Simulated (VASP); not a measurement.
# HoHg (Pm-3m) in VASP: notebook, part 3 of 3

VASP 6.6.1. Earlier steps stand in the parts before.

## Step 6: Single point, PBE, collinear spin, ferromagnetic start

File INCAR:

```
ADDGRID = False
ALGO = Normal
EDIFF = 1E-6
ENCUT = 300
GGA = PE
ISIF = 2
ISMEAR = -1
ISPIN = 2
LASPH = True
LCHARG = False
LMAXMIX = 6
LORBIT = 11
LREAL = False
LWAVE = False
MAGMOM = 0 4
NELM = 100
PREC = Accurate
SIGMA = 0.2
```

File KPOINTS:

```
k-points
0
Gamma
  8 8 8
```

File POSCAR:

```
HoHg
1.0
    3.6460000000      0.0000000000      0.0000000000
    0.0000000000      3.6460000000      0.0000000000
    0.0000000000      0.0000000000      3.6460000000
Hg Ho
1 1
Direct
   -0.0001240000      0.0075520000     -0.0063770000
    0.5231280000      0.4630200000      0.4903900000
```

Potentials or basis: VASP PAW PBE potentials, release 64 (Hg, Ho_3), 4f in core.

Started as:

```
cat potpaw_PBE.64/Hg/POTCAR potpaw_PBE.64/Ho_3/POTCAR > POTCAR
mpirun -np 1 vasp_std > vasp.out
```

OUTCAR:

```text
EDIFF = 1E-6
   ENCUT = 300
   GGA = PE
   ISIF = 2
   ISMEAR = -1
   ISPIN = 2
   LASPH = True
   LORBIT = 11
   LREAL = False
   NELM = 100
   PREC = Accurate

 Found    260 irreducible k-points:

 Following reciprocal coordinates:
            Coordinates               Weight
  0.000000  0.000000  0.000000      1.000000
  0.125000  0.000000  0.000000      2.000000
  0.000000  0.125000  0.000000      2.000000
  0.000000  0.000000  0.125000      2.000000
  0.250000  0.000000  0.000000      2.000000
  0.000000  0.250000  0.000000      2.000000
   k-points           NKPTS =    260   k-points in BZ     NKDIM =    260   number of bands    NBANDS=     16
   number of dos      NEDOS =    301   number of ions     NIONS =      2
   total plane-waves  NPLWV =  13824
   dimension x,y,z NGX =    24 NGY =   24 NGZ =   24
   dimension x,y,z NGXF=    48 NGYF=   48 NGZF=   48
   ions per type =               1   1
   NGX,Y,Z   is equivalent  to a cutoff of  10.94, 10.94, 10.94 a.u.
   NGXF,Y,Z  is equivalent  to a cutoff of  21.89, 21.89, 21.89 a.u.
[... 288 lines left out ...]
      4      -3.8506      1.00000
      5      -3.7480      1.00000
      6      -3.3491      1.00000
[... 8 lines left out ...]
     15       8.2799      0.00000
     16      11.8347      0.00000

 [... further k-points ...]

------------------------ aborting loop because EDIFF is reached ----------------------------------------

  FORCE on cell =-STRESS in cart. coord.  units (eV):
  Direction    XX          YY          ZZ          XY          YZ          ZX
  --------------------------------------------------------------------------------------
  -------------------------------------------------------------------------------------
  Total        1.2002113      1.1189119      1.2340020     -0.1592579      0.0226731     -0.0124992
  in kB       39.6751258     36.9876274     40.7921350     -5.2645551      0.7495000     -0.4131832
  external PRESSURE =      39.1516294 kB  Pullay stress =       0.0000000 kB

 VOLUME and BASIS-vectors are now :
 -----------------------------------------------------------------------------
  energy-cutoff  :      300.00
  volume of cell :       48.47
      direct lattice vectors                 reciprocal lattice vectors
     3.646000000  0.000000000  0.000000000     0.274273176  0.000000000  0.000000000
     0.000000000  3.646000000  0.000000000     0.000000000  0.274273176  0.000000000
     0.000000000  0.000000000  3.646000000     0.000000000  0.000000000  0.274273176

 POSITION                                       TOTAL-FORCE (eV/Angst)
 -----------------------------------------------------------------------------------
      3.64555      0.02753      3.62275         0.240211     -0.435056     -0.034131
      1.90732      1.68817      1.78796        -0.240211      0.435056      0.034131
 -----------------------------------------------------------------------------------
    total drift:                                0.000176     -0.000529     -0.000017

  FREE ENERGIE OF THE ION-ELECTRON SYSTEM (eV)
  ---------------------------------------------------
  free  energy   TOTEN  =        -5.7239158892 eV

  energy  without entropy=       -5.5138302597  energy(sigma->0) =       -5.61887307

 total charge

# of ion       s       p       d       tot
------------------------------------------
    1        0.903   0.513   9.195  10.611
    2        0.390   6.587   1.084   8.060
--------------------------------------------------
tot          1.292   7.100  10.279  18.671

 magnetization (x)

# of ion       s       p       d       tot
------------------------------------------
    1       -0.000   0.000  -0.000  -0.000
    2        0.000   0.000   0.000   0.000
--------------------------------------------------
tot         -0.000   0.000   0.000   0.000
```

OSZICAR:

```text
N       E                     dE             d eps       ncg     rms          rms(c)
DAV:   1     0.810844837649E+02    0.81084E+02   -0.75470E+03 20848   0.844E+02
DAV:   2    -0.226282712759E+01   -0.83347E+02   -0.80614E+02 24736   0.282E+02
DAV:   3    -0.443612108866E+01   -0.21733E+01   -0.21561E+01 21744   0.446E+01
DAV:   4    -0.445911725823E+01   -0.22996E-01   -0.22954E-01 23664   0.334E+00
DAV:   5    -0.445937321215E+01   -0.25595E-03   -0.25590E-03 21408   0.417E-01    0.257E+01
DAV:   6    -0.554906083129E+01   -0.10897E+01   -0.18508E+00 24536   0.141E+01    0.145E+01
DAV:   7    -0.571945403229E+01   -0.17039E+00   -0.46355E-01 21016   0.454E+00    0.806E+00
DAV:   8    -0.572502020516E+01   -0.55662E-02   -0.12598E-01 20680   0.226E+00    0.171E+00
DAV:   9    -0.572354007394E+01    0.14801E-02   -0.14625E-02 23312   0.966E-01    0.661E-01
DAV:  10    -0.572333780702E+01    0.20227E-03   -0.12705E-03 20072   0.252E-01    0.235E-01
DAV:  11    -0.572384438574E+01   -0.50658E-03   -0.11976E-03 22784   0.182E-01    0.743E-02
DAV:  12    -0.572391670877E+01   -0.72323E-04   -0.28418E-04 22064   0.906E-02    0.229E-02
DAV:  13    -0.572391588922E+01    0.81955E-06   -0.69796E-06 20848   0.214E-02
   1 F= -.57239159E+01 E0= -.56188731E+01  d E =-.210086E+00  mag=    -0.0001
```

stdout:

```text
POSCAR found type information on POSCAR HgHo
 POSCAR found :  2 types and       2 ions
 scaLAPACK will be used
 LDA part: xc-table for (Slater+PW92), standard interpolation
 POSCAR, INCAR and KPOINTS ok, starting setup
 FFT: planning ... GRIDC
 FFT: planning ... GRID_SOFT
 FFT: planning ... GRID
 WAVECAR not read
 entering main loop
```

Wall time 63 s (1 thread of Intel Xeon 6975P-C (Granite Rapids), shared host); peak memory 0.26 GiB.

These settings aren't checked as converged: the numbers below hold their error.

Results:

```yaml
Free_energy: -5.7239 eV
Pressure: 3.9 GPa
Largest_force: 0.498 eV/Å
Band_gap_on_the_k_mesh: none (metal or under the smearing width)
Net_moment: 0.00 μB per cell
Valence_electrons_inside_the_program's_atomic_spheres: Hg 10.61; Ho 8.06
```

Caveat: the magnetic or orbital state may not be the lowest; the 4f electrons are frozen in the core as for a trivalent ion, so they carry no moment and show no levels.
